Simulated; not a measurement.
## BP with Be replacing B: Gradients around a point defect

Defect: Be replacing B, cell charge -1, 54 atoms; a supercell of BP (zinc blende type, F-43m) built from a structure deposited in the COD, with the ions relaxed around the defect (PBE).

Space group F-43m (No. 216); a = 13.6140 Å.

```
site  Wyckoff  site symmetry       x       y       z
  Be       4a           -43m  0.0000  0.0000  0.0000
  B2      48h            ..m  0.1673  0.9991  0.1673
  B5      16e            .3m  0.3332  0.8332  0.1668
  B9      16e            .3m  0.6665  0.6665  0.3335
 B15      24f           2.mm  0.5000  0.6667  0.5000
 P28      16e            .3m  0.0857  0.9143  0.0857
 P29      24g           2.mm  0.2500  0.9174  0.2500
 P33      48h            ..m  0.5833  0.7504  0.4167
 P41      16e            .3m  0.4166  0.5834  0.4166
 P54       4c           -43m  0.7500  0.2500  0.7500
```

One atom of each set is listed; the run and its k-mesh use a cell of 54 atoms with edges of 9.63, 9.63, 9.63 Å.

Computed with an electronic-structure code: DFT, PBE, plane waves and PAW, scalar-relativistic, 420 eV cutoff, Γ-centred 3×3×3 k-points, Fermi–Dirac smearing 0.01 eV, cell charge -1.

V_zz is the principal component of the electric field gradient with the largest magnitude, η = (V_xx − V_yy)/V_zz and C_Q = eQV_zz/h.

Moments used: Q(9Be) = 52.88 mb; Q(11B) = 40.59 mb. A dash for C_Q marks nuclei without such a moment.

**Question.** List the sites by distance from the defect with their parameters.

**Answer.** The run is not spin-polarised.

```
site  atoms alike  distance (Å)  to the next image (Å)  V_zz (10²¹ V/m²)     η  C_Q (MHz)
  Be            1          0.00                   9.63              0.00     –          0
 P28            4          2.02                   8.06             -6.79  0.00          –
  B2           12          3.22                   6.41             -0.23  0.65     -0.231
 P33           12          3.76                   6.72              0.28  0.39          –
 B15            6          4.54                   7.18            -0.025  0.90     -0.025
 P29            6          4.94                   4.94             -0.93  0.99          –
  B5            4          5.56                   5.56             0.036  0.00      0.035
  B9            4          5.56                   5.56             0.048  0.00      0.047
 P41            4          5.89                   5.89             -0.12  0.00          –
 P54            1          5.90                   5.90              0.00     –          –
```

In the pure host every site is cubic and has no gradient, so all of these come from the defect and its images; values under about 0.05 can also be noise of the relaxation.

The impurity has 4 P at 2.02 Å.

The defect repeats with the cell of 54 atoms, so it feels its images. P29, B5, B9, P41 and P54 lie about as near to a second image as to the first, so V_zz and η there (zeros too) aren't those beside a lone defect. The relaxation keeps the site symmetry -43m of the start, so the impurity can't leave its site; a start off the site could end lower. A uniform background compensates the cell's charge. Where η is near 1 the sign of V_zz means little.

Timing: the run behind this (54 atoms in its input) took 3 min (wall time) on one thread of Arm Neoverse V1, with a peak memory of 1.2 GiB. The command was `dft run input.yaml --threads 1 --pin off --max-ram 3072MiB --backend cpu --events-out ev --progress --plain --runs-dir out`. The machine was shared, and the program was a development build.
